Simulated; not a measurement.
LaAs, DFT, PBE, PAW with the program's default frozen-core files, scalar-relativistic, on 1 thread of Intel(R) Xeon(R) 6975P-C (Granite Rapids) (shared host).

Command: `dft run input.yaml --threads 1 --pin off --max-ram 2048MiB --backend cpu --events-out ev --progress --plain --runs-dir out`

```yaml
crystal:
  lattice:
    - [0.0, 3.0755, 3.0755]
    - [3.0755, 0.0, 3.0755]
    - [3.0755, 3.0755, 0.0]
  atoms:
    - { symbol: La, position: [0.485, 0.485, 0.515] }
    - { symbol: As, position: [0.015, 0.015, -0.015] }
kpoints:
  mp_grid: { grid: [9, 9, 9] }
scf:
  occupations: { method: fermi_dirac, width: 0.05 }
hamiltonian:
  xc: pbe
  pseudopotentials: { kind: paw }
output:
  forces: true
  stress: true
  eigenvalues: true
  efg: { contact_densities: true }
  populations: true
```

Q: How large is the problem that the program sets up?

A: 75 irreducible k-points, 1139 plane waves at Γ, 17 bands.

Q: About how long does it take, and how much memory?

A: 5.8 s of wall time for 6 SCF iterations, with a peak of 0.51 GiB. Times on shared machines scatter by tens of per cent.
